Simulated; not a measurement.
# Sr3InRhO6: Sr-87 NMR of the central transition

Cell: a computed structure from the Materials Project (it need not be an observed phase), taken as it stands.

Space group R-3c:H (No. 167); a = 9.7392, c = 11.5862 Å, γ = 120.00°.

```
site  Wyckoff  site symmetry       x       y       z
  Sr      18e             .2  0.6667  0.7021  0.5833
  In       6a             32  0.0000  0.0000  0.2500
  Rh       6b            -3.  0.0000  0.0000  0.5000
   O      36f              1  0.4882  0.8418  0.5520
```

One atom of each set is listed; the run and its k-mesh use a cell of 22 atoms with edges of 6.82, 6.82, 6.82 Å.

The numbers come from a DFT calculation (PBE, plane waves and PAW, scalar-relativistic, 420 eV cutoff, Γ-centred 3×3×3 k-points, Fermi–Dirac smearing 0.02 eV).

Sr-87 has I = 9/2 and Q = 305.0 mb (Pyykkö 2018); at 18.8 T its Larmor frequency is ν₀ = 34.8 MHz. Only the quadrupole interaction is simulated: positions count from each site's isotropic chemical shift, and shift anisotropy, dipolar and J coupling are left out.

(1) Simulate the second-order pattern (static powder, Gaussian broadening 8 kHz) of site Sr (8 O at 2.53–2.73 Å).

Results:

(1) The calculation gives C_Q = 30.2 MHz and η = 0.06, so ν_Q = 1.26 MHz and the centre of gravity lies at -1046 ppm (-36.4 kHz).

(offset (kHz), height): (-142.1, 0), (-136.3, 2), (-130.5, 23), (-124.7, 63), (-118.9, 87), (-113.1, 100), (-107.3, 80), (-101.5, 63), (-95.7, 54), (-89.9, 49), (-84.1, 46), (-78.2, 43), (-72.4, 41), (-66.6, 39), (-60.8, 38), (-55.0, 37), (-49.2, 36), (-43.4, 35), (-37.6, 35), (-31.8, 34), (-26.0, 34), (-20.2, 34), (-14.4, 34), (-8.6, 34), (-2.8, 33), (3.0, 28), (8.8, 27), (14.6, 28), (20.4, 29), (26.2, 31), (32.0, 32), (37.8, 35), (43.6, 39), (49.4, 44), (55.2, 54), (61.0, 78), (66.8, 82), (72.6, 30), (78.4, 2), (84.2, 0)

Without spin–orbit coupling (the program notes it for Sr) the gradients can shift by some per cent, and by up to a factor of two, as the program warns.

The run took 15 s of wall time (15 s of CPU time) and 0.76 GiB at its peak, on 1 thread of Intel Xeon 6975P-C (Granite Rapids) (x86_64; 48 cores open to the job, memory cap 2.5 GiB, no GPU), a shared host with a load of 0.7 a core.
